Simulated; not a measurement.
The system is In.

```
In
1.0
    -1.62547    1.62547    2.47370
     1.62547   -1.62547    2.47370
     1.62547    1.62547   -2.47370
In
1
Direct
  0.00000 0.00000 0.00000
```

Below is the output of the program for this cell. Logs are shortened: lines on timing, memory, paths and dates and some standing lists are left out, and cuts for length are marked.

```text
Warning: RAYON_NUM_THREADS=2 ignored (pool sized by the plan → 2); use --threads N
Engine: dft, x86_64-unknown-linux-gnu
Pseudopotentials: kind: paw
Pseudopotential: In, paw, valence charge 13, recommended cutoff 420 eV (normal), In.paw
Functional definition: PBEsol
  exchange = pbesol_x
  correlation = pbesol_c
Crystal: 1 atoms, lattice volume = 26.144 Å³
Basis set: ecut = 420 eV, 533 PW (Γ), exchange–correlation on 48×48×48 points (8 copies of the dense FFT grid, shifted against one another)
Bands: 11, of which v1, the nominal top of the filled ones, is band 7 counted from 1 (6 counted from 0)
Symmetry: 16 space group operations
Space group: I4/mmm (ITA 139), of the structure as read, at distance tolerance 3.0e-5 Å
k-points: 126 of 1331
Non-local potential: In, projectors of the file, l = 0: 2, l = 1: 2, l = 2: 2, l = 3: 2
PAW form: soft (Blöchl's): semilocal exchange-correlation on the pseudo side does not see the compensation charge
PAW frozen core: In, regenerated for the run's functional, and the local potential with it (the file was generated under x = pbe(κ = 0.804, μ = 0.2195149727645171), c = pbe(β = 0.06672455060314922))
PAW one-centre angular grid: In, 590 points (default); XC on 64 Gauss nodes
Initial density: superposition of atomic densities (neutral atoms: chi_scale 0, normalization atom), corrected by the library's trained network
Initial wavefunctions: pseudopotential atomic-orbital guess
Functional: x = pbesol(κ = 0.804, μ = 0.12345679012345678), c = pbesol(β = 0.046)
SCF iter   1: F=—  HF=-5525.407665 eV  |F-HF|=—  |Δ(HF+E_count)|=         —  Δρ=3.06e-3  dr2=2.36e-3  ethr=1.77e-3  ⟨swp⟩=5.3  Hψ=8286  notcnv=0
preconditioner: auto → none  [metal: Δε(μ)=0.038 eV  Ē_g=19.588 eV  σ=0.050 eV  W_gap=0.19  n_scr=8 (ndim 8)  ℏωp=26.2 eV  f_vac=0.000  D(μ)=0.47/eV (n_scr^D=0)  sad-step TF]
SCF iter   2: F=—  HF=-5525.406017 eV  |F-HF|=—  |Δ(HF+E_count)|=   1.65e-3  Δρ=1.24e-3  dr2=5.01e-4  ethr=1.81e-5  ⟨swp⟩=1.9  Hψ=2878  notcnv=0  defer=1
SCF iter   3: F=—  HF=-5525.405810 eV  |F-HF|=—  |Δ(HF+E_count)|=   2.07e-4  Δρ=3.66e-4  dr2=1.67e-5  ethr=3.85e-6  ⟨swp⟩=2.0  Hψ=2142  notcnv=0  defer=3
SCF iter   4: F=—  HF=-5525.405803 eV  |F-HF|=—  |Δ(HF+E_count)|=   6.41e-6  Δρ=7.87e-5  dr2=1.43e-6  ethr=1.28e-7  ⟨swp⟩=2.0  Hψ=2098  notcnv=0  defer=2
iter 5 did not close the SCF: its close was put off for the readings that it lacked (scf_convergence_deferred on its scf_iter line)
SCF iter   5: F=-5525.405803 eV  HF=-5525.405803 eV  |F-HF|=6.13e-9  |Δ(HF+E_count)|=   6.94e-7  Δρ=5.73e-6  dr2=1.21e-8  ethr=1.10e-8  ⟨swp⟩=2.0  Hψ=2078  notcnv=0  defer=3
SCF iter   6: F=-5525.405803 eV  HF=-5525.405803 eV  |F-HF|=3.64e-12  |Δ(HF+E_count)|=   1.55e-9  Δρ=1.18e-6  dr2=1.86e-10  ethr=9.34e-11  ⟨swp⟩=3.9  Hψ=5957  notcnv=0
SCF 1 converged in 6 iterations: F = -5525.405803 eV  dr2 = 1.86e-10
  greatest PAW one-centre occupation: 0.982 electrons in one spin orbital (limit 2), on the In atom at site 0 (counted from 0), in its partial waves of l = 2
[... 78 lines left out ...]
SCF converged after 5 iterations
Free energy (F): -5525.140584 eV
Harris-Foulkes:  -5525.140584 eV  (|F-HF|=4.55e-12)
Internal energy: -5525.135998 eV  (E = F + TS)
E sigma→0 (E₀):  -5525.138291 eV
Entropy (-TS):   -0.004587 eV (-4.587 meV/atom)
Fermi energy:    14.490156 eV
--- Per-component energies (eV) ---
  E_band       = 25.065745
  E_kinetic    = 245.810997
  E_local      = -909.513853  (includes V_loc(G=0)·N_el)
  E_nonlocal   = 367.654510
  E_hartree    = 361.731466
  E_xc         = -216.062072
  E_vxc        = -103.116539  (∫ρ·V_xc dr)
  E_paw        = -4081.817366  (= ΣΔE_a)
  E_vpaw       = -299.232352  (= ΣTr[D̂ρ^β])
  E_aug_tail   = 0.000024  (compensation charges beyond the density's cutoff)
  E_ewald      = -1293.175607
  E_core_change = 0.235902  (= ΣΔE_core)
  E_smearing   = -0.004587  (= −TS)
  E_closure    = 0.000000  (closes the sum)
  Σ components = -5525.140584   (vs F -5525.140584, Δ=0.00e0)
--- Forces (eV/Å), atoms counted from 1 ---
  atom   1  In    -0.00000000     0.00000000    -0.00000000
  max |Σ_I F_I| component: 9.86e-32 eV/Å
--- Stress (GPa, compression-positive) ---
       20.001315       0.000000      -0.000000
        0.000000      20.001315      -0.000000
        0.000000       0.000000      19.998658
  P = ⅓ Tr σ = 20.0004 GPa (200.004 kbar)
--- Band table (eV; the first three rows and the last of 126) ---
  k-point 0: bands = ["-0.7257", "-0.6090", "-0.6090", "-0.3591", "-0.2430", "2.6933", "26.2912", "27.3009", "27.3009", "27.3804", "30.8088"]
  k-point 1: bands = ["-0.6657", "-0.6489", "-0.5635", "-0.3539", "-0.2657", "2.9999", "25.6672", "25.6673", "25.7262", "26.4023", "31.7122"]
  k-point 2: bands = ["-0.7552", "-0.4987", "-0.4487", "-0.4372", "-0.2382", "3.9403", "23.2302", "23.3060", "24.6379", "24.9564", "27.0611"]
  k-point 125: bands = ["-1.0990", "-0.9435", "-0.0360", "0.0182", "0.0560", "10.9992", "12.2762", "17.9340", "19.6380", "23.8302", "25.5487"]
--- Relaxed structure (7 steps of the walk, 7 accepted, 2 SCFs on fresh bases) ---
  F+E_penalty+E_count = -5525.14058423 eV   max|allowed force component| = 0.000e0 eV/Å   (the final SCF, on the basis selected at the relaxed cell)
  cell:  # Å, volume = 20.0689 Å³
    - [-1.5031365966803043, 1.5031365966803043, 2.220578296749367]
    - [1.5031365966803043, -1.5031365966803043, 2.220578296749367]
    - [1.5031365966803043, 1.5031365966803043, -2.220578296749367]
  atoms:
    - { symbol: In, position: [0.0, 0.0, 0.0] }
```

What input gives this log?

Relaxation of cell and atoms with PBEsol, no spin polarisation. The files as run (others can give the same):

input.yaml
```yaml
crystal:
  lattice:
    - [-1.62547, 1.62547, 2.4737]
    - [1.62547, -1.62547, 2.4737]
    - [1.62547, 1.62547, -2.4737]
  atoms:
    - { symbol: In, position: [0.0, 0.0, 0.0] }
hamiltonian:
  xc: pbesol
  pseudopotentials: { kind: paw }
kpoints:
  mp_grid: { grid: [11, 11, 11] }
scf:
  occupations: { method: fermi_dirac, width: 0.05 }
output:
  forces: true
  stress: true
  eigenvalues: true
relax:
  f_tol: 0.01
  max_steps: 40
  cell: { stress_tol: 0.05, p_target: 20.0 }
```

Potentials or basis: built-in PAW.
Launch:
```console
$ dft run input.yaml --threads 2 --pin off --max-ram 5632MiB --backend cpu --events-out ev --progress --plain --runs-dir out
```

Caveat: the volume moved by over 15 %; the plane-wave basis is chosen anew once the cell has moved, so the energies of steps on either side of that aren't comparable; the PAW data sets come from PBE, with cores solved anew for the run's functional, which leaves a small shift of forces and pressure.

Cost: the PBEsol cell relaxation behind this took 5.3 s of wall time on 2 threads of Intel Xeon 6975P-C (Granite Rapids), with a peak memory of 0.4 GiB. The host was shared, so the time is rough. The program was a development build.
